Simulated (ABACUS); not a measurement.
Runs of ABACUS 3.10.1 on BN. The structure is cubic, space group F-43m (No. 216). The conventional cell has a = 3.626 Å, b = 3.626 Å, c = 3.626 Å, α = 90.00°, β = 90.00°, γ = 90.00°. N (site symmetry -43m) is surrounded by 4 B at 1.57 Å. B (site symmetry -43m) is surrounded by 4 N at 1.57 Å. The cell is a database's computed one.

```csv
task,level,potentials or basis,cell,k mesh,cutoff (eV),SCF threshold on the density,eigensolver,symmetry key,threshold of the eigensolver,path,mesh quality,gap on the mesh (eV),pressure (GPa),V0 of scaled cells (Å³/atom),relaxed volume (Å³/atom),B0 (GPa)
equation of state,BLYP,"SG15 ONCV 1.2 PBE, DZP LCAO (the cutoffs set its grid)",as given,12 × 12 × 12,1361,1e-07,genelpa,1,-,-,not flagged,-,-,6.07,-,349
equation of state,SOGGA,"PseudoDojo NC SR 0.5 PBE standard, plane waves",as given,10 × 10 × 10,1143,1e-08,dav,1,-,-,not flagged,-,-,5.84,-,390
single point,SOGGA,"PseudoDojo NC SR 0.5 PBE standard, plane waves",as given,10 × 10 × 10,1143,1e-08,dav,1,-,-,not flagged,(a),(b),-,-,-
single point,TPSS,"SG15 ONCV 1.2 PBE, plane waves",as given,8 × 8 × 8,1320,1e-08,dav,1,-,-,not flagged,4.58,-0.9,-,-,-
relaxation of cell and atoms,B86bPBE,"GBRV ultrasoft 1.5 PBE, plane waves",relaxed,10 × 10 × 10,544,1e-08,dav,1,-,-,not flagged,4.52,0.0,-,5.97,-
relaxation of cell and atoms,MS2,"SG15 ONCV 1.2 PBE, plane waves",relaxed,8 × 8 × 8,1320,1e-08,dav,1,-,-,not flagged,2.19,0.0,-,11.84,-
single point,BLYP,"SG15 ONCV 1.2 PBE, DZP LCAO (the cutoffs set its grid)",as given,12 × 12 × 12,1361,1e-07,genelpa,1,-,-,not flagged,4.95,6.7,-,-,-
single point,MS2,"SG15 ONCV 1.2 PBE, plane waves",as given,8 × 8 × 8,1320,1e-08,dav,1,-,-,not flagged,5.42,148.3,-,-,-
```

Alike in all rows: no spin polarisation; smearing fermi-dirac 0.05 eV.

Estimate the missing entries.

(a) 4.20; (b) -7.8.

Caveats: the potentials were made for another functional, which shifts forces and pressure; the atomic orbitals were generated for these runs and aren't a published set (some runs); the basis of atomic orbitals isn't converged, which shifts pressures, moduli and gaps (some runs); the volume moved by over 15 % (some runs); the pressure on the cell as given is tens of GPa (some runs).

A k mesh can miss the band edges.

Run times: 8 timed runs behind this (inputs of 2 atoms) needed 3.9 to 27 s of wall time each (median 7.2 s), on 4 MPI ranks of various AMD EPYC and Intel Xeon processors. For example: BLYP band structure, 3.9 s; B86bPBE cell relaxation, 4.9 s; SOGGA band structure, 5.7 s; MS2 band structure, 8.6 s; BLYP equation of state, 14 s; MS2 cell relaxation, 27 s. This isn't a like-for-like benchmark. The hosts were shared, so the times are rough.
